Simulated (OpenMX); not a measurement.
Runs of OpenMX 3.8.5 on Cu2S. The structure is cubic, space group Fm-3m (No. 225). Conventional cell: a = 5.553 Å, b = 5.553 Å, c = 5.553 Å, α = 90.00°, β = 90.00°, γ = 90.00°. Around Cu (site symmetry -43m) lie 4 S at 2.40 Å. Around S (site symmetry m-3m) lie 8 Cu at 2.40 Å. The cell comes from a database or a generator and needn't be the stable form of this composition.

```csv
task,level,potentials or basis,spin,U,cell,k mesh,smearing,hubbard projector,start of the occupations,hubbard shell,mixing scheme,SCF threshold,other keys,pressure (GPa),moment (μB)
relaxation of the atoms,LDA-PW92+U,"OpenMX 2013 LDA set, Cu6.0H-s2p2d1, S7.0-s2p2d1, grid cutoff 500 Ry","collinear, ferromagnetic start",Cu U = 4.5 eV,"atoms relaxed from: atoms moved at random, drawn with an rms of 0.05 Å","6 × 6 × 6, shifted",fermi-dirac 0.05 eV,onsite,orbital polarisation,Cu d,rmm-diis,1e-07 Ha,scf.eigen.lib = lapack; scf.lapack.dste = dstedc; …,-,0.00
band structure,PBE,"OpenMX 2013 PBE set, Cu6.0S-s2p2d1, S7.0-s2p2d1, grid cutoff 500 Ry","collinear, antiferromagnetic start",-,volume scaled by 0.88,9 × 9 × 9,fermi-dirac 0.05 eV,-,-,-,rmm-diisk,1e-08 Ha,scf.Mixing.History = 3; scf.Mixing.StartPulay = 6,(a),0.00
electrostatic potential,LDA,"OpenMX 2013 LDA set, Cu6.0S-s3p2d1, S7.0-s2p2d1f1, grid cutoff 500 Ry",off,-,as given,"8 × 8 × 8, shifted",fermi-dirac 0.008617 eV,-,-,-,rmm-diisk,1e-08 Ha,scf.ElectronicTemperature = 100; scf.BufferL.VNA = 5; …,-9.9,-
density of states,PBE+U,"OpenMX 2013 PBE set, Cu6.0H-s3p2d1, S7.0-s2p2d1f1, grid cutoff 500 Ry","collinear, antiferromagnetic start",Cu U = 8 eV,as given,"4 × 4 × 4, shifted",fermi-dirac 0.05 eV,dual,extended orbital polarisation,Cu d,rmm-diisk,1e-06 Ha,scf.Kgrid = 4 4 4; scf.criterion = 1.0e-6,-,0.00
```

Q: Estimate the missing entries.

A: (a) 21.3.

Caveats: the transition metal has a single d function, too few for pressures, volumes and moments; the basis of atomic orbitals isn't converged, which shifts pressures, moduli and gaps; the shifted mesh misses Γ and other band edges, so no gap is listed (some runs); U acts on the first radial function of the shell alone, so its value doesn't carry over to other programs (some runs).

The runs don't all hold the same shells in valence.

Run times: 4 timed runs behind this (inputs of 3 atoms) needed 1.7 to 11 min of wall time each, on one thread of Arm Neoverse V1 or Arm Neoverse V2. Among them: PBE band structure, 2.4 min; LDA-PW92+U relaxation, 11 min. Launch command of the longest: `openmx Cu2S.dat -nt 1 > Cu2S.std`. The times give a sense of scale, and aren't a controlled comparison. The hosts were shared with other jobs.
